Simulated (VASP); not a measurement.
The system is Sc2InC.

```xyz
8
Lattice="3.3505 0.0000 0.0000 -1.6752 2.9016 0.0000 0.0000 0.0000 15.3285" Properties=species:S:1:pos:R:3 pbc="T T T"
In    0.0000    1.9344   11.4964
In    1.6752    0.9672    3.8321
Sc    0.0000    1.9344    6.4369
Sc    0.0000    1.9344    1.2274
Sc    1.6752    0.9672   14.1011
Sc    1.6752    0.9672    8.8916
C     0.0000    0.0000    0.0000
C     0.0000    0.0000    7.6642
```

The cell comes from a database or a generator and needn't be the stable form of this composition.

| Item | Value |
| --- | --- |
| Program | VASP 6.6.1 |
| Task | single point |
| Functional | PBE |
| Potentials or basis | VASP PAW PBE potentials, release 64 (In_d, Sc_sv, C) |
| Cutoff | 520 eV |
| k mesh | 9 × 9 × 2 |
| Occupations | fermi-dirac, width 0.05 eV |
| Spin | no spin polarisation |

On this cell: pressure 0.4 GPa; largest force 0.071 eV/Å; band gap on the k mesh none (metal or under the smearing width).

The same run follows on a disturbed copy (atoms moved at random, drawn with an rms of 0.05 Å):

```
In Sc C
1.0
     3.35048    0.00000    0.00000
    -1.67524    2.90160    0.00000
     0.00000    0.00000   15.32848
In Sc C
2 4 2
Direct
  0.34122 0.67537 0.74931
  0.66893 0.33531 0.24925
  0.32465 0.67749 0.42252
  0.32795 0.66030 0.07956
  0.67540 0.32514 0.92226
  0.66336 0.33654 0.58096
  0.00859 0.00547 0.99458
  0.99920 0.00496 0.50094
```

What changes?

The energy (extrapolated to zero smearing) moves by +9.5 meV/atom; pressure 1.2 GPa; largest force 1.034 eV/Å; band gap on the k mesh none (metal or under the smearing width).

Forces in eV/Å, atoms in the order of the input:
```
In  -0.006 -0.029  0.091
In  -0.023  0.003  0.061
Sc   0.194 -0.108 -0.284
Sc   0.141  0.065 -0.101
Sc  -0.224  0.198 -0.858
Sc  -0.029  0.061  0.075
C    0.072 -0.234  1.004
C   -0.124  0.044  0.012
```

Stress tensor (GPa, compression positive):
```
 0.88 -0.04  0.13
-0.04  0.67  0.04
 0.13  0.04  2.01
```

Time and hardware: of two timed runs behind this (PBE single point; inputs of 8 atoms), the shorter needed 3.3 min of wall time and the longer 14 min, on one MPI rank of Intel Xeon 6975P-C (Granite Rapids). Launch command: `mpirun -np 1 vasp_std > vasp.out`. The hosts were shared with other jobs.
